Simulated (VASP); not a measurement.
Set up this calculation in VASP 6.6.1, as the native input.

```
Task                   : single point
Functional             : PBEsol
Dispersion             : D3(BJ)
Potentials or basis    : VASP PAW PBE potentials, release 64 (Li_sv, Ta_pv, O)
Cutoff                 : 520 eV
k mesh                 : 3 × 3 × 4
Occupations            : gaussian, width 0.01 eV
Spin                   : no spin polarisation
Dipole correction      : no
Further INCAR settings : ALGO = Normal; EDIFF = 1e-06; NBANDS = 43
```

The structure of LiTaO3 lies in POSCAR:

```
LiTaO3
1.0
    5.4445070000      0.0000000000      0.0000000000
    0.0000000000      5.4445070000      0.0000000000
    0.0000000000      0.0000000000      3.9426230000
Li Ta O
2 2 6
Direct
    0.5000000000      0.0000000000      0.5000000000
    0.0000000000      0.5000000000      0.5000000000
    0.0000000000      0.0000000000      0.0000000000
    0.5000000000      0.5000000000      0.0000000000
    0.0000000000      0.0000000000      0.5000000000
    0.6838730008      0.1838730008      0.0000000000
    0.1838730008      0.3161269992      0.0000000000
    0.5000000000      0.5000000000      0.5000000000
    0.8161269992      0.6838730008      0.0000000000
    0.3161269992      0.8161269992      0.0000000000
```

Measurements of this composition are mostly on another form, of space group No. 161.

These files were run (other wordings do the same):

INCAR

```
PREC = Accurate ; ENCUT = 520
EDIFF = 1E-6 ; ISMEAR = 0
SIGMA = 0.01 ; LREAL = F
LASPH = T ; NELM = 100
ALGO = Normal ; ISIF = 2
LWAVE = F ; LCHARG = T
GGA = PS ; IVDW = 12
LELF = T ; LVHAR = T
NBANDS = 43
```

KPOINTS

```
Automatic mesh
0
Gamma
  3 3 4
```

Potentials or basis: VASP PAW PBE potentials, release 64 (Li_sv, Ta_pv, O).

The run is started by

```sh
$ cat potpaw_PBE.64/Li_sv/POTCAR potpaw_PBE.64/Ta_pv/POTCAR potpaw_PBE.64/O/POTCAR > POTCAR
$ mpirun -np 1 vasp_std > vasp.out
```

Results of the run:

* Largest force: 0.018 eV/Å
* Band gap on the k mesh: 2.29 eV, indirect (least direct gap 2.72 eV)
* Dispersion energy per atom: -0.176 eV

Caveat: the PAW data sets were made with another functional, which shifts forces and pressure a little; spin-orbit coupling is left out, which moves the levels of the heavy elements; an odd mesh through Γ misses points on the zone boundary, where band edges often lie.

Wall time 20 s on 1 thread of Intel(R) Xeon(R) 6975P-C (Granite Rapids) (shared host), peak memory 0.23 GiB.
